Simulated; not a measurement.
**ZnSn3 under changes of volume**

One of the cells (25.341 Å³/atom); the others are scaled copies at fixed shape and fractional positions:

```
Sn Zn
1.0
     0.00000    3.70069    3.70069
     3.70069    0.00000    3.70069
     3.70069    3.70069    0.00000
Sn Zn
3 1
Cartesian
  3.7007 3.7007 3.7007
  5.5510 5.5510 5.5510
  1.8503 1.8503 1.8503
  0.0000 0.0000 0.0000
```

The cell comes from a database or a generator and needn't be the stable form of this composition.

| Item | Value |
| --- | --- |
| Program | unnamed code |
| Functional | PBE |
| Potentials or basis | built-in PAW |
| Cutoff | 420 eV (not typed: the program's choice for these potentials) |
| k mesh | 6 × 6 × 6 |
| Occupations | fermi-dirac, width 0.05 eV |
| Spin | no spin polarisation |

| volume (Å³/atom) | energy over the lowest point (meV/atom) | pressure (GPa) |
| --- | --- | --- |
| 23.820 | 15.62 | 3.5 |
| 24.327 | 6.66 | 2.2 |
| 24.834 | 1.62 | 1.1 |
| 25.341 | 0.00 | 0.1 |
| 25.848 | ? | ? |
| 26.354 | 5.30 | -1.5 |
| 26.861 | 11.45 | -2.2 |

Task: What does the run at 25.848 Å³/atom give?

Result: Energy over the lowest point 1.34 meV/atom; pressure -0.8 GPa.

Worked out: A Birch-Murnaghan fit of order 3 (a polynomial in V^(-2/3)) to the other rows has its minimum at 25.35 Å³/atom with B0 = V·E''(V) = 47 GPa and B' = 6.1. It gives 1.37 meV/atom at 25.848 Å³/atom, against the run's 1.34, and -dE/dV = -0.9 GPa, against -0.8.

Energies are extrapolated to zero smearing.

Run times: 7 timed runs behind this (PBE single point; inputs of 4 atoms) needed 1.4 to 1.9 s of wall time each (median 1.8 s), on 2 threads of AMD EPYC 7B13 (Zen 3). Launch command: `dft run input.yaml --threads 2 --pin off --max-ram 5120MiB --backend cpu --events-out ev --progress --plain --runs-dir out`. The hosts were shared, so the times are rough. The program was a development build.
